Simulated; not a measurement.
**BaO: the effect of functional**

The system is BaO.

```
Ba O
1.0
     0.00000    2.76821    2.76821
     2.76821    0.00000    2.76821
     2.76821    2.76821    0.00000
Ba O
1 1
Direct
  0.00000 0.00000 0.00000
  0.50000 0.50000 0.50000
```

The cell isn't the ideal one: volume scaled by 1.02.

Alike in all runs:

* Program: an electronic-structure code
* Task: single point
* Potentials or basis: built-in PAW
* k mesh: 8 × 8 × 8
* Occupations: fermi-dirac, width 0.05 eV
* Spin: no spin polarisation

```tsv
functional	cutoff	gap on the mesh (eV)	pressure (GPa)
LDA	420 eV (not typed: the program's choice for these potentials)	1.90	-4.2
PBEsol	420 eV (not typed: the program's choice for these potentials)	1.93	-1.9
r2SCAN	500 eV (not typed: the program's choice for these potentials)	?	?
```

Problem. What does the run with functional r2SCAN give?

Solution. gap on the mesh 2.36 eV; pressure 0.3 GPa.

Caveats: spin-orbit coupling is left out, which moves the levels of the heavy elements; the PAW data sets come from PBE, with cores solved anew for the run's functional, which leaves a small shift of forces and pressure.

A k mesh can miss the band edges.

Wall times with 2 atoms in the input: PBEsol single point, 0.69 s; LDA single point, 1.1 s; r2SCAN single point, 1.6 s. They ran on 2 threads of AMD EPYC 7R43 (Zen 3). The times give a sense of scale, and aren't a controlled comparison. The hosts were shared, and the program was a development build.
